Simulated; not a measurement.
## As₂O₃: 75As nuclear quadrupole resonance

Cell: a computed structure from the Materials Project (it need not be an observed phase), atoms as given.

```
As O
1.0
     0.00000    5.57361    5.57361
     5.57361    0.00000    5.57361
     5.57361    5.57361    0.00000
As O
8 12
Direct
  0.35291 0.35291 0.35291
  0.30873 0.89709 0.89709
  0.89709 0.89709 0.30873
  0.89709 0.30873 0.89709
  0.35291 0.35291 0.94127
  0.35291 0.94127 0.35291
  0.94127 0.35291 0.35291
  0.89709 0.89709 0.89709
  0.42375 0.07625 0.42375
  0.17375 0.82625 0.17375
  0.42375 0.42375 0.07625
  0.07625 0.42375 0.42375
  0.42375 0.07625 0.07625
  0.07625 0.07625 0.42375
  0.82625 0.82625 0.17375
  0.17375 0.17375 0.82625
  0.07625 0.42375 0.07625
  0.82625 0.17375 0.17375
  0.17375 0.82625 0.82625
  0.82625 0.17375 0.82625
```

Atom numbers follow the list; atoms alike are taken as one site, whose name carries the number of the first.

Method: Kohn–Sham DFT, r2SCAN, plane waves and PAW, scalar-relativistic, 500 eV cutoff, Γ-centred 4×4×4 k-points, Fermi–Dirac smearing 0.02 eV.

75As: I = 3/2, Q = 311.0 mb (year-2017 value). Static lattice, zero field.

(1) Predict the zero-field 75As lines of each site.

Answers

(1) For I = 3/2 there is one line, ν = (|C_Q|/2)(1 + η²/3)^½.

| site | atoms | V_zz (10²¹ V/m²) | C_Q (MHz) | η | line frequencies (MHz) |
| --- | --- | --- | --- | --- | --- |
| As | 1, 2, 3, 4, 5, 6, … | -28.9 | -218 | 0.00 | 108.8 |

An axis of threefold or higher order runs through As, so V_zz lies along it and η is zero.

The run took 41 s of wall time (41 s of CPU time) and 1.7 GiB at its peak, on 1 thread of Intel Xeon Platinum 8375C CPU @ 2.90GHz (Ice Lake) (x86_64; 32 cores open to the job, memory cap 2.5 GiB, no GPU), a shared host with a load of 0.3 a core.
